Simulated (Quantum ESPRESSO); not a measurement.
# TaSe2 (P-3m1) in Quantum ESPRESSO: settings compared

One crystal, TaSe2, is run at these levels: PBEsol, LDA; tasks: band structure, single point, equation of state.

Everything below comes from runs of Quantum ESPRESSO 7.5. Logs are shortened: lines on timing, memory, paths and dates and some standing lists are left out, and cuts for length are marked.

**1. Starting point**

It takes space group P-3m1 (No. 164, trigonal). The conventional cell has a = 3.510 Å, b = 3.510 Å, c = 6.600 Å, α = 90.00°, β = 90.00°, γ = 120.00°. Ta (site symmetry -3m) is surrounded by 6 Se at 2.60 Å. Se (site symmetry 3m) has 3 Ta at 2.60 Å as nearest neighbours.

The cell is a database's computed one.

**2. Band structure, PBEsol**

Contents of pw.in:

```
&CONTROL
  calculation = 'scf'
  prefix = 'pwscf'
  outdir = './tmp'
  pseudo_dir = './pseudo'
  tprnfor = .true.
  tstress = .true.
  disk_io = 'low'
/
&SYSTEM
  ibrav = 0
  celldm(1) = 8
  nat = 3
  ntyp = 2
  ecutwfc = 56
  ecutrho = 448
  nbnd = 19
  occupations = 'smearing'
  smearing = 'fd'
  degauss = 0.00367493
/
&ELECTRONS
  conv_thr = 6d-10
  electron_maxstep = 120
  mixing_beta = 0.5
/
ATOMIC_SPECIES
Ta   180.9479 ta_pbesol_v1.uspp.F.UPF
Se    78.9710 se_pbesol_v1.uspp.F.UPF
CELL_PARAMETERS alat
  0.8290813564398   0.0000000000000   0.0000000000000
 -0.4145406782317   0.7180055164822   0.0000000000000
  0.0000000000000   0.0000000000000   1.5589292948619
ATOMIC_POSITIONS crystal
Ta     0.0000000000    0.0000000000    0.0000000000
Se     0.3333333333    0.6666666667    0.2466072700
Se     0.6666666667    0.3333333333    0.7533927300
K_POINTS automatic
9 9 4 0 0 0
```

Contents of bands.in:

```
&CONTROL
  calculation = 'bands'
  prefix = 'pwscf'
  outdir = './tmp'
  pseudo_dir = './pseudo'
  disk_io = 'low'
  verbosity = 'high'
/
&SYSTEM
  ibrav = 0
  celldm(1) = 8
  nat = 3
  ntyp = 2
  ecutwfc = 56
  ecutrho = 448
  nbnd = 19
  occupations = 'smearing'
  smearing = 'fd'
  degauss = 0.00367493
/
&ELECTRONS
  conv_thr = 1d-08
  electron_maxstep = 120
  mixing_beta = 0.5
  diago_full_acc = .true.
  startingwfc = 'random'
/
ATOMIC_SPECIES
Ta   180.9479 ta_pbesol_v1.uspp.F.UPF
Se    78.9710 se_pbesol_v1.uspp.F.UPF
CELL_PARAMETERS alat
  0.8290813564398   0.0000000000000   0.0000000000000
 -0.4145406782317   0.7180055164822   0.0000000000000
  0.0000000000000   0.0000000000000   1.5589292948619
ATOMIC_POSITIONS crystal
Ta     0.0000000000    0.0000000000    0.0000000000
Se     0.3333333333    0.6666666667    0.2466072700
Se     0.6666666667    0.3333333333    0.7533927300
K_POINTS crystal
60
 0.0000000000  0.0000000000  0.0000000000 1
 0.0625000000  0.0000000000  0.0000000000 1
 0.1250000000  0.0000000000  0.0000000000 1
 0.1875000000  0.0000000000  0.0000000000 1
 0.2500000000  0.0000000000  0.0000000000 1
 0.3125000000  0.0000000000  0.0000000000 1
 0.3750000000  0.0000000000  0.0000000000 1
 0.4375000000  0.0000000000  0.0000000000 1
 0.5000000000  0.0000000000  0.0000000000 1
 0.4583333333  0.0833333333  0.0000000000 1
 0.4166666667  0.1666666667  0.0000000000 1
 0.3750000000  0.2500000000  0.0000000000 1
 0.3333333333  0.3333333333  0.0000000000 1
 0.3000000000  0.3000000000  0.0000000000 1
 0.2666666667  0.2666666667  0.0000000000 1
 0.2333333333  0.2333333333  0.0000000000 1
 0.2000000000  0.2000000000  0.0000000000 1
 0.1666666667  0.1666666667  0.0000000000 1
 0.1333333333  0.1333333333  0.0000000000 1
 0.1000000000  0.1000000000  0.0000000000 1
 0.0666666667  0.0666666667  0.0000000000 1
 0.0333333333  0.0333333333  0.0000000000 1
 0.0000000000  0.0000000000  0.0000000000 1
 0.0000000000  0.0000000000  0.1666666667 1
 0.0000000000  0.0000000000  0.3333333333 1
 0.0000000000  0.0000000000  0.5000000000 1
 0.0555555556  0.0000000000  0.5000000000 1
 0.1111111111  0.0000000000  0.5000000000 1
 0.1666666667  0.0000000000  0.5000000000 1
 0.2222222222  0.0000000000  0.5000000000 1
 0.2777777778  0.0000000000  0.5000000000 1
 0.3333333333  0.0000000000  0.5000000000 1
 0.3888888889  0.0000000000  0.5000000000 1
 0.4444444444  0.0000000000  0.5000000000 1
 0.5000000000  0.0000000000  0.5000000000 1
 0.4666666667  0.0666666667  0.5000000000 1
 0.4333333333  0.1333333333  0.5000000000 1
 0.4000000000  0.2000000000  0.5000000000 1
 0.3666666667  0.2666666667  0.5000000000 1
 0.3333333333  0.3333333333  0.5000000000 1
 0.3030303030  0.3030303030  0.5000000000 1
 0.2727272727  0.2727272727  0.5000000000 1
 0.2424242424  0.2424242424  0.5000000000 1
 0.2121212121  0.2121212121  0.5000000000 1
 0.1818181818  0.1818181818  0.5000000000 1
 0.1515151515  0.1515151515  0.5000000000 1
 0.1212121212  0.1212121212  0.5000000000 1
 0.0909090909  0.0909090909  0.5000000000 1
 0.0606060606  0.0606060606  0.5000000000 1
 0.0303030303  0.0303030303  0.5000000000 1
 0.0000000000  0.0000000000  0.5000000000 1
 0.5000000000  0.0000000000  0.5000000000 1
 0.5000000000  0.0000000000  0.3750000000 1
 0.5000000000  0.0000000000  0.2500000000 1
 0.5000000000  0.0000000000  0.1250000000 1
 0.5000000000  0.0000000000  0.0000000000 1
 0.3333333333  0.3333333333  0.0000000000 1
 0.3333333333  0.3333333333  0.1666666667 1
 0.3333333333  0.3333333333  0.3333333333 1
 0.3333333333  0.3333333333  0.5000000000 1
```

Potentials or basis: GBRV 1.5 PBEsol.

Run with:

```sh
OMP_NUM_THREADS=1 mpirun -n 2 pw.x -nk 2 -in pw.in > pw.out
OMP_NUM_THREADS=1 mpirun -n 2 pw.x -nk 2 -in bands.in > bands.out
```

pw.out:

```text
This program is part of the open-source Quantum ESPRESSO suite
     for quantum simulation of materials; please cite
[... 13 lines left out ...]
     --------------------
     sticks:   dense  smooth     PW     G-vecs:    dense   smooth      PW
     Sum        1369     673    199                76237    26903    4383

     Using Slab Decomposition

     bravais-lattice index     =            0
     lattice parameter (alat)  =       8.0000  a.u.
     unit-cell volume          =     475.1397 (a.u.)^3
     number of atoms/cell      =            3
     number of atomic types    =            2
     number of electrons       =        25.00
     number of Kohn-Sham states=           19
     kinetic-energy cutoff     =      56.0000  Ry
     charge density cutoff     =     448.0000  Ry
     scf convergence threshold =      6.0E-10
     mixing beta               =       0.5000
     number of iterations used =            8  plain     mixing
     Exchange-correlation= SLA  PW   PSX  PSC
                           (   1   4  10   8   0   0   0)

     celldm(1)=   8.000000  celldm(2)=   0.000000  celldm(3)=   0.000000
     celldm(4)=   0.000000  celldm(5)=   0.000000  celldm(6)=   0.000000

     crystal axes: (cart. coord. in units of alat)
               a(1) = (   0.829081   0.000000   0.000000 )
               a(2) = (  -0.414541   0.718006   0.000000 )
               a(3) = (   0.000000   0.000000   1.558929 )

     reciprocal axes: (cart. coord. in units 2 pi/alat)
               b(1) = (  1.206154  0.696373 -0.000000 )
               b(2) = (  0.000000  1.392747  0.000000 )
               b(3) = (  0.000000 -0.000000  0.641466 )

     PseudoPot. # 1 for Ta read from file:
     ta_pbesol_v1.uspp.F.UPF
     Pseudo is Ultrasoft + core correction, Zval = 13.0
     Generated by new atomic code, or converted to UPF format
     Using radial grid of  921 points,  7 beta functions with:
                l(1) =   0
                l(2) =   0
                l(3) =   1
                l(4) =   1
                l(5) =   2
                l(6) =   2
                l(7) =   3
     Q(r) pseudized with  6 coefficients,  rinner =    1.300   1.300   1.300
                                                       1.300   1.300   1.300
                                                       1.300

     PseudoPot. # 2 for Se read from file:
     se_pbesol_v1.uspp.F.UPF
     Pseudo is Ultrasoft + core correction, Zval =  6.0
     Generated by new atomic code, or converted to UPF format
     Using radial grid of  877 points,  6 beta functions with:
                l(1) =   0
                l(2) =   0
                l(3) =   1
                l(4) =   1
                l(5) =   2
                l(6) =   2
     Q(r) pseudized with  8 coefficients,  rinner =    1.300   1.300   1.300
                                                       1.300   1.300

     atomic species   valence    mass     pseudopotential
     Ta               13.00   180.94790     Ta( 1.00)
     Se                6.00    78.97100     Se( 1.00)

     12 Sym. Ops., with inversion, found

   Cartesian axes

     site n.     atom                  positions (alat units)
         1        Ta     tau(   1) = (   0.0000000   0.0000000   0.0000000  )
         2        Se     tau(   2) = (  -0.0000000   0.4786703   0.3844433  )
         3        Se     tau(   3) = (   0.4145407   0.2393352   1.1744860  )

     number of k points=    43  Fermi-Dirac smearing, width (Ry)=  0.0037
                       cart. coord. in units 2pi/alat
        k(    1) = (   0.0000000   0.0000000   0.0000000), wk =   0.0061728
        k(    2) = (   0.0000000   0.0000000   0.1603665), wk =   0.0123457
        k(    3) = (   0.0000000   0.0000000  -0.3207330), wk =   0.0061728
        k(    4) = (   0.0000000   0.1547497   0.0000000), wk =   0.0370370
        k(    5) = (   0.0000000   0.1547497   0.1603665), wk =   0.0370370
        k(    6) = (   0.0000000   0.1547497  -0.3207330), wk =   0.0370370
[... 35 lines left out ...]
        k(   42) = (  -0.1340171   0.5416238  -0.1603665), wk =   0.0740741
        k(   43) = (  -0.2680343   0.6189986  -0.1603665), wk =   0.0740741

     Dense  grid:    76237 G-vectors     FFT dimensions: (  45,  45,  90)

     Smooth grid:    26903 G-vectors     FFT dimensions: (  32,  32,  60)

     Initial potential from superposition of free atoms

     starting charge      24.9989, renormalised to      25.0000

     negative rho (up, down):  9.298E-02 0.000E+00
     Starting wfcs are   21 randomized atomic wfcs

     Self-consistent Calculation

     iteration #  1     ecut=    56.00 Ry     beta= 0.50
     Davidson diagonalization with overlap
     ethr =  1.00E-02,  avg # of iterations =  3.6

     Threshold (ethr) on eigenvalues was too large:
     Diagonalizing with lowered threshold

     Davidson diagonalization with overlap
     ethr =  2.98E-04,  avg # of iterations =  2.0

     negative rho (up, down):  9.557E-02 0.000E+00

     total energy              =    -228.52116626 Ry
     estimated scf accuracy    <       0.07826021 Ry

     iteration #  2     ecut=    56.00 Ry     beta= 0.50
     Davidson diagonalization with overlap
     ethr =  3.13E-04,  avg # of iterations =  2.0

     negative rho (up, down):  9.648E-02 0.000E+00

     total energy              =    -228.52121081 Ry
     estimated scf accuracy    <       0.05857633 Ry

     iteration #  3     ecut=    56.00 Ry     beta= 0.50
     Davidson diagonalization with overlap
     ethr =  2.34E-04,  avg # of iterations =  2.0

     negative rho (up, down):  9.753E-02 0.000E+00

     total energy              =    -228.53409237 Ry
     estimated scf accuracy    <       0.02857513 Ry

     iteration #  4     ecut=    56.00 Ry     beta= 0.50
     Davidson diagonalization with overlap
     ethr =  1.14E-04,  avg # of iterations =  1.1
[... 28 lines left out ...]
     negative rho (up, down):  9.868E-02 0.000E+00

     total energy              =    -228.53739527 Ry
     estimated scf accuracy    <       0.00000005 Ry

     iteration #  8     ecut=    56.00 Ry     beta= 0.50
     Davidson diagonalization with overlap
     ethr =  1.91E-10,  avg # of iterations =  7.0

     negative rho (up, down):  9.868E-02 0.000E+00

     total energy              =    -228.53739546 Ry
     estimated scf accuracy    <          1.4E-09 Ry

     iteration #  9     ecut=    56.00 Ry     beta= 0.50
     Davidson diagonalization with overlap
     ethr =  5.62E-12,  avg # of iterations =  4.5

     negative rho (up, down):  9.868E-02 0.000E+00

     End of self-consistent calculation

          k = 0.0000 0.0000 0.0000 (  3371 PWs)   bands (ev):

   -59.8810 -26.3115 -26.3115 -26.2770  -5.7130  -4.3447   2.5853   5.7255
     5.7255   7.6506   8.8330   8.8330   8.8818   9.0901   9.0901  12.8410
    12.8410  13.0621  14.0327

          k = 0.0000 0.0000 0.1604 (  3330 PWs)   bands (ev):

   -59.8810 -26.3115 -26.3115 -26.2770  -5.6403  -4.4688   2.9434   5.7348
     5.7348   6.6212   8.7865   8.7865   9.0852   9.0852   9.4087  12.9529
    12.9529  13.7610  14.1637

          k = 0.0000 0.0000-0.3207 (  3342 PWs)   bands (ev):

   -59.8810 -26.3115 -26.3115 -26.2770  -5.5512  -4.6074   3.4367   5.7443
     5.7443   5.7518   8.7412   8.7412   9.0801   9.0801   9.6403  13.0677
    13.0677  14.2160  14.8893

          k = 0.0000 0.1547 0.0000 (  3331 PWs)   bands (ev):

   -59.8802 -26.3321 -26.3163 -26.2728  -5.5562  -4.3115   2.7967   5.3218
     5.7997   7.3690   7.8221   8.0702   8.8627   9.5975   9.8322  12.3365
    12.7986  13.9428  15.0623

          k = 0.0000 0.1547 0.1604 (  3345 PWs)   bands (ev):

   -59.8802 -26.3321 -26.3163 -26.2728  -5.4857  -4.4255   3.1276   5.2152
     5.7955   6.9775   7.3770   8.0762   9.0721   9.8465  10.0296  12.3069
    12.7544  14.4976  15.1768
[... 189 lines left out ...]
   -59.8802 -26.3321 -26.3163 -26.2728  -5.4836  -4.4290   3.1423   5.1961
     5.8195   6.9896   7.3953   8.0108   9.0798   9.8123   9.9631  12.2644
    12.9829  14.4956  15.1562

          k = 0.0000 0.3095-0.1604 (  3363 PWs)   bands (ev):

   -59.8784 -26.3841 -26.3283 -26.2623  -5.0522  -4.3293   3.6933   4.5105
     5.6605   5.9267   6.9773   7.4058   8.6925  10.1607  10.3983  12.4570
    13.0280  15.5386  15.9021

          k = 0.0000 0.4642-0.1604 (  3357 PWs)   bands (ev):

   -59.8762 -26.4424 -26.3420 -26.2502  -4.4990  -4.1925   3.6265   4.2331
     4.9165   5.8148   6.2793   7.2803   8.2905  10.5737  10.7450  13.1924
    13.6129  14.5358  15.2115

          k = 0.0000 0.6190-0.1604 (  3369 PWs)   bands (ev):

   -59.8748 -26.4801 -26.3509 -26.2424  -4.2609  -3.8934   2.7313   4.2755
     5.0825   5.6415   6.0695   7.3646   8.0483  10.9917  11.2925  12.9776
    13.2823  14.3100  14.6223

          k =-0.1340 0.3869-0.1604 (  3362 PWs)   bands (ev):

   -59.8769 -26.4173 -26.3438 -26.2542  -4.6906  -4.2380   4.0397   4.1964
     4.9122   5.8587   6.4540   6.9366   9.1216   9.8363  10.9868  12.3702
    13.2290  15.6767  15.9917

          k =-0.1340 0.5416-0.1604 (  3366 PWs)   bands (ev):

   -59.8751 -26.4613 -26.3591 -26.2442  -4.2413  -4.0572   3.2287   4.2346
     5.1834   5.3909   6.2306   6.3975   8.9481  10.3724  11.2761  12.5283
    14.1499  14.3136  15.1400

          k =-0.2680 0.6190-0.1604 (  3375 PWs)   bands (ev):

   -59.8742 -26.4583 -26.3938 -26.2390  -4.0303  -3.9020   3.2751   4.1421
     4.9083   5.3745   5.5536   6.1009   9.6356  10.3310  11.1288  12.2715
    13.7242  14.4898  15.6457

     the Fermi energy is     8.9380 ev

!    total energy              =    -228.53739546 Ry
     estimated scf accuracy    <          1.6E-10 Ry
     smearing contrib. (-TS)   =      -0.00126317 Ry
     internal energy E=F+TS    =    -228.53613230 Ry

     The total energy is F=E-TS. E is the sum of the following terms:
     one-electron contribution =     -73.08359656 Ry
     hartree contribution      =      45.02127267 Ry
     xc contribution           =    -100.81395077 Ry
     ewald contribution        =     -99.65985764 Ry

     convergence has been achieved in   9 iterations

     negative rho (up, down):  9.868E-02 0.000E+00

     Forces acting on atoms (cartesian axes, Ry/au):

     atom    1 type  1   force =     0.00000000    0.00000000    0.00000000
     atom    2 type  2   force =     0.00000000    0.00000000    0.00106977
     atom    3 type  2   force =     0.00000000    0.00000000   -0.00106977

     Total force =     0.001513     Total SCF correction =     0.000022

     Computing stress (Cartesian axis) and pressure

     negative rho (up, down):  9.868E-02 0.000E+00
          total   stress  (Ry/bohr**3)                   (kbar)     P=      -26.16
  -0.00023627  -0.00000000   0.00000000          -34.76       -0.00        0.00
  -0.00000000  -0.00023627   0.00000000           -0.00      -34.76        0.00
   0.00000000   0.00000000  -0.00006102            0.00        0.00       -8.98

=------------------------------------------------------------------------------=
   JOB DONE.
=------------------------------------------------------------------------------=
```

It took 96 s on 2 MPI ranks of Intel Xeon Platinum 8488C (Sapphire Rapids), shared host; peak memory 0.66 GiB.

Results:

```yaml
Free_energy: -3109.4097 eV
Pressure: -2.6 GPa
Largest_force: 0.028 eV/Å
Band_gap_on_the_k_mesh: none (metal or under the smearing width)
```

Forces on the atoms (eV/Å):
```
Ta   0.000  0.000  0.000
Se   0.000  0.000  0.028
Se   0.000  0.000 -0.028
```

Levels at the corners of the path, in eV from the Fermi level:
| point | band 10 | band 11 | band 12 | band 13 | band 14 | band 15 |
| --- | --- | --- | --- | --- | --- | --- |
| Γ | -1.29 | -0.10 | -0.10 | -0.06 | 0.15 | 0.15 |
| M | -3.28 | -3.02 | -1.64 | -0.86 | 2.09 | 2.58 |
| K | -3.38 | -3.38 | -3.08 | 1.22 | 1.78 | 1.78 |
| Γ | -1.29 | -0.10 | -0.10 | -0.06 | 0.15 | 0.15 |
| A | -3.19 | -0.20 | -0.20 | 0.14 | 0.14 | 0.70 |
| L | -3.37 | -2.14 | -1.45 | -1.16 | 2.09 | 2.57 |
| H | -3.47 | -3.20 | -3.20 | 1.24 | 1.25 | 1.25 |
| A | -3.19 | -0.20 | -0.20 | 0.14 | 0.14 | 0.70 |
| L | -3.37 | -2.14 | -1.45 | -1.16 | 2.09 | 2.57 |
| M | -3.28 | -3.02 | -1.64 | -0.86 | 2.09 | 2.58 |
| K | -3.38 | -3.38 | -3.08 | 1.22 | 1.78 | 1.78 |
| H | -3.47 | -3.20 | -3.20 | 1.24 | 1.25 | 1.25 |

Caveat: spin-orbit coupling is left out, which moves the levels of the heavy elements; this functional lacks dispersion, which binds the layers, so the pressure and a relaxed spacing across them are unreliable.

(Continued in part 2 of 2.)
